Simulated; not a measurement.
Computed with an electronic-structure code, DFT PBE, scalar-relativistic, plane waves, PAW. All cells share a 420 eV cutoff and Γ-centred k meshes spaced at most about 0.3 Å⁻¹ (about 0.25 or finer for metals, 2π included). No spin polarisation.

Each guess is relaxed in cell and atoms at zero pressure, on a coarse mesh first where it starts far from rest and then on a converged one. The steps can't lower the symmetry of the start, but it can rise. Energies are static (0 K, no zero-point motion).

This guess for CsAs isn't its lowest structure:

```xyz
2
Lattice="4.1505 0.0000 0.0000 0.0000 4.1505 0.0000 0.0000 0.0000 4.1505" Properties=species:S:1:pos:R:3 pbc="T T T"
Cs    0.0000    0.0000    0.0000
As    2.0753    2.0753    2.0753
```

**Question.** Where does the relaxation end?

**Answer.** Pm-3m at 35.8 Å³/atom → Pm-3m (caesium chloride type) at 39.6 Å³/atom. Conventional cell: a = 4.294 Å. Cs has 8 As at 3.72 Å and 6 Cs at 4.29 Å; As has 8 Cs at 3.72 Å and 6 As at 4.29 Å.

```cif
data_structure
_symmetry_space_group_name_H-M 'Pm-3m'
_symmetry_Int_Tables_number 221
_cell_length_a 4.2941
_cell_length_b 4.2941
_cell_length_c 4.2941
_cell_angle_alpha 90.000
_cell_angle_beta 90.000
_cell_angle_gamma 90.000
_cell_volume 79.18
loop_
_atom_site_label
_atom_site_type_symbol
_atom_site_symmetry_multiplicity
_atom_site_Wyckoff_symbol
_atom_site_fract_x
_atom_site_fract_y
_atom_site_fract_z
_atom_site_occupancy
Cs1 Cs 1 a 0.00000 0.00000 0.00000 1
As1 As 1 b 0.50000 0.50000 0.50000 1
```

**Question.** How far does this end lie above the lowest form of CsAs relaxed in the same way, and what is that form?

**Answer.** It lies 0.72 eV/atom above the lowest of the 7 forms computed, a structure that the Crystallography Open Database (COD) lists. Space group P-62m (No. 189), hexagonal, a = 12.576 Å, c = 10.611 Å. Cs on a site of symmetry m has 4 As at 3.55–3.72 Å, 6 Cs at 3.95–4.30 Å, 4 As at 4.00–4.07 Å and 1 Cs at 4.79 Å; Cs on a second site of symmetry m is surrounded by 7 As at 3.85–4.20 Å, 6 Cs at 3.95–4.46 Å and 1 Cs at 5.00 Å; Cs on a site of symmetry 3m is surrounded by 3 As at 3.65 Å, 4 Cs at 3.90–3.95 Å, 6 As at 4.32 Å and 3 Cs at 4.79 Å; around As on a site of symmetry m lie 2 As at 2.50 Å, 6 Cs at 3.68–4.05 Å and 2 Cs at 4.32 Å; 4 more sites not described. That form has 40.4 Å³/atom and a gap of 0.72 eV on its mesh; the guess's end has none. Counting As atoms around Cs (those within 1.25 times the shortest such distance or 1.15 times the sum of covalent radii, 1.27 where that leaves under three; a plus sign parts nearer from farther groups; a slash parts the counts of unlike sites), the guess's end has Cs 8 and the lowest form has Cs 7/8/3+6. The lowest form holds As–As units of three or more atoms (shortest 2.48 Å); in the guess's end the shortest As–As distance is 4.29 Å.

Kohn–Sham gaps at this level usually fall short of measured ones. Some structure types and database cells were kept out of the candidates from the start, so a known form may be missing.
